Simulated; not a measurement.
# SnO2: single points about a listed cell

Aim: see how energy, forces, stress and gap of SnO2 answer to moves of single atoms, random distortions, further strains and shifts, distortions that keep the symmetry. Nothing is relaxed unless a step says so.

Computed with an electronic-structure code (DFT PBE, scalar-relativistic, plane waves, PAW, unless a step's input says otherwise).

### 1 Starting point

The structure is trigonal, space group R-3m (No. 166). The conventional cell has a = 3.234 Å, b = 3.234 Å, c = 14.402 Å, α = 90.00°, β = 90.00°, γ = 120.00°. Around Sn (site symmetry -3m) lie 6 O at 2.13 Å. Around O (site symmetry 3m) lie 3 Sn at 2.13 Å.

As a file:

```
CELL_PARAMETERS angstrom
1.61709 0.93363 4.80059
-1.61709 0.93363 4.80059
0.00000 -1.86726 4.80059
ATOMIC_POSITIONS crystal
Sn 0.50000 0.50000 0.50000
O 0.23717 0.23717 0.23717
O 0.76283 0.76283 0.76283
```

The structure comes from the Materials Project (structure only).

### 2 A distortion of lower symmetry

The change: strain xx, yy, zz, yz, xz, xy = +0.1, +1.3, +1.9, +0.2, +0.3, -1.0 %; atoms moved by 0.15 Å root mean square, at most 0.18 Å.

File input.yaml:

```yaml
crystal:
  lattice:
    - [1.6221303236, 0.9365348429, 4.8975047406]
    - [-1.6158398246, 0.9688767044, 4.8890958566]
    - [0.0311541232, -1.8838088806, 4.8890989676]
  atoms:
    - { symbol: Sn, position: [0.5, 0.5, 0.5] }
    - { symbol: O, position: [0.1759531843, 0.2569033224, 0.2569033224] }
    - { symbol: O, position: [0.8240468157, 0.7430966776, 0.7430966776] }
basis:
  ecutwfc: 420
kpoints:
  mp_grid: { grid: [12, 12, 12] }
hamiltonian:
  xc: pbe
scf:
  occupations: { method: gaussian, width: 0.02 }
output:
  forces: true
  stress: true
  eigenvalues: true
```

Started as:

```sh
$ dft run input.yaml --threads 1 --pin off --max-ram 1331MiB --backend cpu --events-out ev --progress --plain --runs-dir out
```

Log (excerpt; [...] marks lines left out):

```text
Warning: crystal.lattice misses the space group found at crystal.symmetry.tolerance 1.0e-5 in a digit that the deck types, which is why this is a warning: making the lattice exact moves one of its numbers by a whole unit of that number's last typed decimal, or more. The operation that it [...]
Warning: RAYON_NUM_THREADS=1 ignored (pool sized by the plan → 1); use --threads N
[...]
Pseudopotentials: kind: paw
Pseudopotential: Sn, paw, valence charge 14, recommended cutoff 420 eV (normal), Sn.paw
Pseudopotential: O, paw, valence charge 6, recommended cutoff 420 eV (normal), O.paw
Functional definition: PBE
[...]
Crystal: 3 atoms, lattice volume = 44.925 Å³
Basis set: ecut = 420 eV, 897 PW (Γ), FFT grids on a1−a3, −a1+a2, a3, exchange–correlation on 48×48×72 points (8 copies of the dense FFT grid, shifted against one another)
Bands: 17, of which v1, the nominal top of the filled ones, is band 13 counted from 1 (12 counted from 0)
Symmetry: 4 space group operations
Space group: C2/m (ITA 12), of the structure as read, at distance tolerance 3.6e-5 Å
k-points: 476 of 1728
[...]
SCF iter   1: F=—  HF=-7158.148314 eV  |F-HF|=—  |Δ(HF+E_count)|=         —  Δρ=2.22e-3  dr2=1.57e-3  ethr=1.77e-3  ⟨swp⟩=6.2  Hψ=43922  notcnv=0
[...]
SCF iter   6: F=-7158.148370 eV  HF=-7158.148370 eV  |F-HF|=2.35e-9  |Δ(HF+E_count)|=   3.13e-7  Δρ=3.15e-6  dr2=2.15e-9  ethr=3.85e-10  ⟨swp⟩=6.0  Hψ=38019  notcnv=0
[...]
SCF converged after 6 iterations
Free energy (F): -7158.148370 eV
[...]
E sigma→0 (E₀):  -7158.148370 eV
Fermi energy:    6.801705 eV
[...]
--- Forces (eV/Å), atoms counted from 1 ---
  atom   1  Sn     0.00000000    -0.00000000     0.00000000
  atom   2  O      1.89869873     1.09621426     1.50059186
  atom   3  O     -1.89869873    -1.09621426    -1.50059186
[...]
--- Stress (GPa, compression-positive) ---
        8.886021       3.636450      12.250513
        3.636450       4.687011       7.072837
       12.250512       7.072837       9.817792
  P = ⅓ Tr σ = 7.7969 GPa (77.969 kbar)
--- Band table (eV; the first three rows and the last of 476) ---
  k-point 0: bands = ["-14.6883", "-14.1289", "-14.0948", "-13.9135", "-13.9054", "-12.1409", "-10.4415", "2.2683", "3.6612", "4.4922", "4.8232", "4.8484", "5.2935", "7.7547", "11.6294", "15.6635", "16.5105"]
[...]
```

It took 35 s on 1 thread, shared host; peak memory 0.57 GiB.

### 3 A further run, with the input changed

Changes to input.yaml since step 2:

```diff
@@ -17,5 +17,9 @@
   occupations: { method: gaussian, width: 0.02 }
+  max_iter: 60
 output:
   forces: true
+  eigenvalues: true
   stress: true
-  eigenvalues: true
+magnetization:
+  spin_polarized: true
+  initial_magnetization: 1
```

Started as:

```sh
$ dft run input.yaml --threads 1 --pin off --max-ram 1331MiB --backend cpu --events-out ev --progress --plain --runs-dir out
```

Log (excerpt; [...] marks lines left out):

```text
Warning: crystal.lattice misses the space group found at crystal.symmetry.tolerance 1.0e-5 in a digit that the deck types, which is why this is a warning: making the lattice exact moves one of its numbers by a whole unit of that number's last typed decimal, or more. The operation that it [...]
Warning: RAYON_NUM_THREADS=1 ignored (pool sized by the plan → 1); use --threads N
[...]
[... 4 set-up lines as earlier in the session ...]
[...]
Crystal: 3 atoms, lattice volume = 44.925 Å³
Basis set: ecut = 420 eV, 897 PW (Γ), FFT grids on a1−a3, −a1+a2, a3, exchange–correlation on 48×48×72 points (8 copies of the dense FFT grid, shifted against one another)
Bands: 18, of which v1, the nominal top of the filled ones, is band 13 counted from 1 (12 counted from 0)
[... 2 set-up lines as earlier in the session ...]
Magnetic group: BNS 12.58 (UNI 65), of the structure as read, at distance tolerance 3.6e-5 Å
k-points: 476 of 1728
[...]
WARN: the starting moments were not kept: the SCF closed with an absolute magnetisation of 1.2e-6 μB, where they sum to 1 μB in size (3 sites). That is at most 0.1 of that sum. Measured as dr2_m measures the in/out step, that magnetisation stands 4.5e-13 eV from none, at or under the [...]
SCF converged after 15 iterations
Magnetization: 0.0000 μB (13.0000 up, 13.0000 down)
Absolute magnetization: 0.0000 μB (∫|ρ↑−ρ↓|, with the PAW one-centre terms)
Spin contamination: 0.0000 ħ² per cell (⟨S²⟩ above its minimum at these occupations)
Per-site moments (μB) at R_I (Å): [(-2.282102944240742e-8, 0.8039642409440274), (-1.641226093682368e-8, 0.8039642409440275), (-1.6412260911372606e-8, 0.8039642409440274)]
Free energy (F): -7158.148370 eV
[...]
E sigma→0 (E₀):  -7158.148370 eV
Fermi energy:    6.801710 eV
[...]
--- Forces (eV/Å), atoms counted from 1 ---
  atom   1  Sn     0.00000000    -0.00000000     0.00000000
  atom   2  O      1.89869520     1.09621222     1.50059953
  atom   3  O     -1.89869520    -1.09621222    -1.50059953
[...]
--- Stress (GPa, compression-positive) ---
        8.886206       3.636495      12.250517
        3.636495       4.687143       7.072840
       12.250517       7.072840       9.817694
  P = ⅓ Tr σ = 7.7970 GPa (77.970 kbar)
--- Band table (eV; the first three rows and the last of 952) ---
  k-point 0 ↑: bands = ["-14.6883", "-14.1289", "-14.0949", "-13.9135", "-13.9054", "-12.1409", "-10.4415", "2.2683", "3.6612", "4.4922", "4.8232", "4.8485", "5.2935", "7.7547", "11.6294", "15.6635", "16.5105", "18.1144"]
[...]
```

It took 2.5 min on 1 thread, shared host; peak memory 0.8 GiB.

### 4 Can this result be trusted?

The program finished normally, with warnings (seeded moment not kept, structure snapped to symmetry). Its log warns: «crystal.lattice misses the space group found at crystal.symmetry.tolerance 1.0e-5 in a digit that the deck types ...»

In the input, magnetization.spin_polarized is true; magnetization.initial_magnetization is 1. The risk: unrealistic starting moment. The run ends with a total moment of 0.00 μB. Here it did no harm, as the sound run's energy shows (within 1 meV an atom).

The way back: delete magnetization.spin_polarized and magnetization.initial_magnetization (the default then holds).

```csv
run,ending,energy change,pressure (GPa),gap (eV),force (eV/Å),cycles,time
step 2,converged,0,7.8,1.91,2.66,6,35 s
altered,converged,0.0 meV/atom,7.8,1.91,2.66,15,2.5 min
```

With the changed spin polarisation the energy stays within 0.5 meV/atom: no moment survives, so both runs end on the same non-magnetic state.

### 5 Forces of step 2

Sizes of the forces (eV/Å): Sn1 0.00, O2 2.66, O3 2.66.

### 6 Random moves and strain, cell strained

What differs from the listed cell: strain xx, yy, zz, yz, xz, xy = +1.8, +2.0, +6.4, +0.6, +0.2, +2.4 %; atoms moved by 0.06 Å root mean square, at most 0.07 Å.

File input.yaml:

```yaml
crystal:
  lattice:
    - [1.6812410271, 1.0211068455, 5.1184199943]
    - [-1.6123571228, 0.9428718825, 5.1104315545]
    - [-0.0333115133, -1.8748317236, 5.0970882816]
  atoms:
    - { symbol: Sn, position: [0.4821629857, 0.5083643224, 0.5071688097] }
    - { symbol: O, position: [0.2527421442, 0.21606522, 0.2345161465] }
    - { symbol: O, position: [0.7650941757, 0.7755697632, 0.7583143495] }
basis:
  ecutwfc: 420
kpoints:
  mp_grid: { grid: [12, 12, 12] }
hamiltonian:
  xc: pbe
scf:
  occupations: { method: gaussian, width: 0.02 }
output:
  forces: true
  stress: true
  eigenvalues: true
```

Started as:

```sh
$ dft run input.yaml --threads 1 --pin off --max-ram 1331MiB --backend cpu --events-out ev --progress --plain --runs-dir out
```

Log (excerpt; [...] marks lines left out):

```text
Warning: RAYON_NUM_THREADS=1 ignored (pool sized by the plan → 1); use --threads N
[...]
[... 4 set-up lines as earlier in the session ...]
[...]
Crystal: 3 atoms, lattice volume = 48.039 Å³
Basis set: ecut = 420 eV, 949 PW (Γ), FFT grids on a1−a2, a2−a3, a3, exchange–correlation on 48×48×80 points (8 copies of the dense FFT grid, shifted against one another)
Bands: 17, of which v1, the nominal top of the filled ones, is band 13 counted from 1 (12 counted from 0)
Symmetry: 1 space group operations
Space group: P1 (ITA 1), of the structure as read, at distance tolerance 3.6e-5 Å
k-points: 868 of 1728 (time reversal used)
[...]
SCF iter   1: F=—  HF=-7158.414742 eV  |F-HF|=—  |Δ(HF+E_count)|=         —  Δρ=1.83e-3  dr2=1.07e-3  ethr=1.77e-3  ⟨swp⟩=6.2  Hψ=82072  notcnv=0
[...]
SCF iter   7: F=-7158.414895 eV  HF=-7158.414895 eV  |F-HF|=1.89e-8  |Δ(HF+E_count)|=   5.66e-7  Δρ=6.32e-6  dr2=8.59e-9  ethr=3.85e-10  ⟨swp⟩=6.0  Hψ=70816  notcnv=0
[...]
SCF converged after 7 iterations
Free energy (F): -7158.414895 eV
[...]
E sigma→0 (E₀):  -7158.414895 eV
Fermi energy:    5.679531 eV
[...]
--- Forces (eV/Å), atoms counted from 1 ---
  atom   1  Sn     0.51272242     0.14113045     0.10730784
  atom   2  O     -0.52701161    -0.00495826    -0.57514536
  atom   3  O      0.01426569    -0.13618203     0.46784446
[...]
--- Stress (GPa, compression-positive) ---
       -6.825994      -2.899816      -1.807739
       -2.899816      -7.677277       0.331619
       -1.807738       0.331619      -3.819464
  P = ⅓ Tr σ = -6.1076 GPa (-61.076 kbar)
--- Band table (eV; the first three rows and the last of 868) ---
  k-point 0: bands = ["-15.2235", "-15.0788", "-15.0222", "-14.9161", "-14.9051", "-12.7872", "-11.1794", "0.9626", "3.4964", "3.6066", "3.9763", "4.0489", "4.6401", "6.5461", "10.2759", "14.8465", "15.5147"]
[...]
```

It took 2 min on 1 thread of an x86-64 CPU, shared host; peak memory 0.95 GiB.

Sizes of the forces (eV/Å): Sn1 0.54, O2 0.78, O3 0.49.

### 7 A change within the space group

Against the listed cell: strain xx, yy, zz, yz, xz, xy = -3.4, -3.4, -0.4, +0.0, +0.0, +0.0 %; atoms moved by 0.06 Å root mean square, at most 0.07 Å.

File input.yaml:

```yaml
crystal:
  lattice:
    - [1.5621442525, 0.9019044047, 4.7814862255]
    - [-1.5621442525, 0.9019044047, 4.7814862255]
    - [0.0, -1.8038088094, 4.7814862255]
  atoms:
    - { symbol: Sn, position: [0.5, 0.5, 0.5] }
    - { symbol: O, position: [0.2422724737, 0.2422724737, 0.2422724737] }
    - { symbol: O, position: [0.7577275263, 0.7577275263, 0.7577275263] }
basis:
  ecutwfc: 420
kpoints:
  mp_grid: { grid: [12, 12, 12] }
hamiltonian:
  xc: pbe
scf:
  occupations: { method: gaussian, width: 0.02 }
output:
  forces: true
  stress: true
  eigenvalues: true
```

Started as:

```sh
$ dft run input.yaml --threads 1 --pin off --max-ram 1331MiB --backend cpu --events-out ev --progress --plain --runs-dir out
```

Log (excerpt; [...] marks lines left out):

```text
Warning: RAYON_NUM_THREADS=1 ignored (pool sized by the plan → 1); use --threads N
[...]
[... 4 set-up lines as earlier in the session ...]
[...]
Crystal: 3 atoms, lattice volume = 40.420 Å³
Basis set: ecut = 420 eV, 789 PW (Γ), FFT grids on a1−a3, a2−a3, a3, exchange–correlation on 48×48×72 points (8 copies of the dense FFT grid, shifted against one another)
Bands: 17, of which v1, the nominal top of the filled ones, is band 13 counted from 1 (12 counted from 0)
Symmetry: 12 space group operations
Space group: R-3m (ITA 166), of the structure as read, at distance tolerance 3.4e-5 Å
k-points: 189 of 1728
[...]
SCF iter   1: F=—  HF=-7158.403490 eV  |F-HF|=—  |Δ(HF+E_count)|=         —  Δρ=1.83e-3  dr2=7.86e-4  ethr=1.77e-3  ⟨swp⟩=6.1  Hψ=17444  notcnv=0
[...]
SCF iter   7: F=-7158.403336 eV  HF=-7158.403336 eV  |F-HF|=6.18e-8  |Δ(HF+E_count)|=   1.92e-7  Δρ=1.32e-5  dr2=5.31e-8  ethr=3.85e-10  ⟨swp⟩=3.2  Hψ=13256  notcnv=0
[...]
SCF converged after 7 iterations
Free energy (F): -7158.403336 eV
[...]
E sigma→0 (E₀):  -7158.403336 eV
Fermi energy:    8.148334 eV
[...]
--- Forces (eV/Å), atoms counted from 1 ---
  atom   1  Sn    -0.00000000     0.00000000     0.00000000
  atom   2  O      0.00000000     0.00000000    -0.46901978
  atom   3  O      0.00000000    -0.00000000     0.46901978
[...]
--- Stress (GPa, compression-positive) ---
       11.212462       0.000000       0.000000
        0.000000      11.212462      -0.000000
        0.000000      -0.000000      -2.433443
  P = ⅓ Tr σ = 6.6638 GPa (66.638 kbar)
--- Band table (eV; the first three rows and the last of 189) ---
  k-point 0: bands = ["-12.9579", "-12.8077", "-12.8077", "-12.5398", "-12.5398", "-11.1945", "-9.3992", "2.5348", "5.8702", "5.8702", "6.3162", "6.3162", "6.8758", "9.3336", "12.9786", "18.8663", "18.8663"]
[...]
```

Run time: 15 s. Hardware: 1 thread of an x86-64 CPU, shared host; peak memory 0.41 GiB.

### 8 A single atom displaced

The change: atom 3 (O) moved by 0.04 Å.

File input.yaml:

```yaml
crystal:
  lattice:
    - [1.6170930752, 0.9336291223, 4.800592584]
    - [-1.6170930752, 0.9336291223, 4.800592584]
    - [0.0, -1.8672582446, 4.800592584]
  atoms:
    - { symbol: Sn, position: [0.5, 0.5, 0.5] }
    - { symbol: O, position: [0.23717, 0.23717, 0.23717] }
    - { symbol: O, position: [0.7767438559, 0.7489161441, 0.76283] }
basis:
  ecutwfc: 420
kpoints:
  mp_grid: { grid: [12, 12, 12] }
hamiltonian:
  xc: pbe
scf:
  occupations: { method: gaussian, width: 0.02 }
output:
  forces: true
  stress: true
  eigenvalues: true
  populations: true
```

Started as:

```sh
$ dft run input.yaml --threads 1 --pin off --max-ram 1331MiB --backend cpu --events-out ev --progress --plain --runs-dir out
```

Log (excerpt; [...] marks lines left out):

```text
Warning: RAYON_NUM_THREADS=1 ignored (pool sized by the plan → 1); use --threads N
[...]
[... 4 set-up lines as earlier in the session ...]
[...]
Crystal: 3 atoms, lattice volume = 43.487 Å³
Basis set: ecut = 420 eV, 863 PW (Γ), FFT grids on a1−a3, a2−a3, a3, exchange–correlation on 48×48×72 points (8 copies of the dense FFT grid, shifted against one another)
Bands: 17, of which v1, the nominal top of the filled ones, is band 13 counted from 1 (12 counted from 0)
[... 1 set-up line as earlier in the session ...]
Space group: P1 (ITA 1), of the structure as read, at distance tolerance 3.5e-5 Å
k-points: 868 of 1728 (time reversal used)
[...]
SCF converged after 7 iterations
Free energy (F): -7158.528080 eV
[...]
E sigma→0 (E₀):  -7158.528080 eV
Fermi energy:    7.064516 eV
[...]
--- Forces (eV/Å), atoms counted from 1 ---
  atom   1  Sn     0.29281118     0.02650008     0.02426251
  atom   2  O      0.09322963    -0.00485401    -0.12914864
  atom   3  O     -0.38604526    -0.02164657     0.10489202
[...]
--- Stress (GPa, compression-positive) ---
       -0.331186       0.058515       1.734735
        0.058515      -0.392362       0.059361
        1.734735       0.059361      -0.634349
  P = ⅓ Tr σ = -0.4526 GPa (-4.526 kbar)
--- Band table (eV; the first three rows and the last of 868) ---
  k-point 0: bands = ["-13.9116", "-13.7215", "-13.7150", "-13.5344", "-13.5329", "-11.8227", "-10.0361", "2.1816", "4.7527", "4.9126", "5.1984", "5.2190", "5.9816", "8.0258", "11.8116", "16.9990", "17.2629"]
[...]
--- Löwdin populations: 3 sites ---
  site symbol       q [e]
     0     Sn     12.3323
     1      O      6.7632
     2      O      6.7636
  spilling = 0.005423 (of n_electrons = 26.000000)
```

It took 2.2 min on 1 thread of an x86-64 CPU, shared host; peak memory 0.88 GiB.

Per atom:

```csv
atom,Löwdin electrons
Sn1,12.33
O2,6.76
O3,6.76
```

### 9 Summary of results

| step | case | energy (meV/atom) | pressure (GPa) | largest force (eV/Å) | gap on the mesh (eV) |
| --- | --- | --- | --- | --- | --- |
| 2 | a distortion of lower symmetry | +0.0 | 7.8 | 2.66 | 1.91 |
| 6 | random moves and strain, cell strained | -88.8 | -6.1 | 0.78 | 1.73 |
| 7 | a change within the space group | -85.0 | 6.7 | 0.47 | 2.37 |
| 8 | a single atom displaced | -126.6 | -0.5 | 0.40 | 1.92 |

Energies are counted from step 2, with the smearing taken to zero. 

In words: Among the distorted cells of the listed formula and level the largest force, 2.66 eV/Å, comes in step 2, shared by 2 atoms. Among the distorted cells of the listed formula and level the gap runs from 1.73 eV to 2.37 eV.

These are semilocal Kohn-Sham gaps, which aren't the measured quantity. Such gaps usually fall short of the measured ones.
